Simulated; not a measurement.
Stress against strain in InP

```xyz
2
Lattice="0.0000 2.8550 2.8550 2.8550 0.0000 2.8550 2.8550 2.8550 0.0000" Properties=species:S:1:pos:R:3 pbc="T T T"
In    0.0000    0.0000    0.0000
P     2.8550    2.8550    2.8550
```

Atom numbers follow the list: In1, P2.

The geometry is COD entry 1538565, unchecked; take it as a test cell.

No spin–orbit coupling, which matters for the heavy atoms here.

Method: DFT, LDA, all-electron LAPW, scalar-relativistic.

Numerical set-up: a Γ-centred 11×11×11 k mesh, Fermi–Dirac smearing of 0.05 eV, basis error target 1 meV/atom, no spin polarisation.

The strain is applied along the Cartesian axes of the cell as listed (the other components stay zero). Fractional coordinates are held (clamped ions).

σ is the change of stress from the unstrained cell, whose pressure is -9.65 GPa (positive in compression); in σ tension is positive, so slopes are stress–strain coefficients at that pressure. In a metal the k mesh adds noise.

Only quantities that a quadratic follows smoothly over the whole series are listed; rougher ones are left out.

```
    εzz  σzz (GPa)  σxx (GPa)
-0.0200      -1.91      -0.33
 0.0000       0.00       0.00
 0.0100       0.76       0.14
 0.0200       1.39       0.27
```

Q: Fit the series and read off the stiffness at zero strain.

A: Least-squares fits y = p0 + p1 x + p2 x² to the rows give σzz (GPa): p1 = 82.5, p2 = -650; σxx (GPa): p1 = 15, p2 = -73. So C11 = 82 GPa and C12 = 15 GPa, which gives B = (C11 + 2 C12)/3 = 37 GPa.

Q: One run, at εzz = -0.0100, is withheld. Predict its row.

A: The fits give -0.89, -0.16; the run gave -0.90, -0.15.

Run times: 5 timed runs behind this (inputs of 2 atoms) took 11 to 16 s of wall time each (median 16 s), on one thread of Intel Xeon Platinum 8488C (Sapphire Rapids). Launch command: `dft run input.yaml --threads 1 --pin off --max-ram 3072MiB --backend cpu --events-out ev --progress --plain --runs-dir out`. The hosts were shared, so the times are rough. The program was a development build.
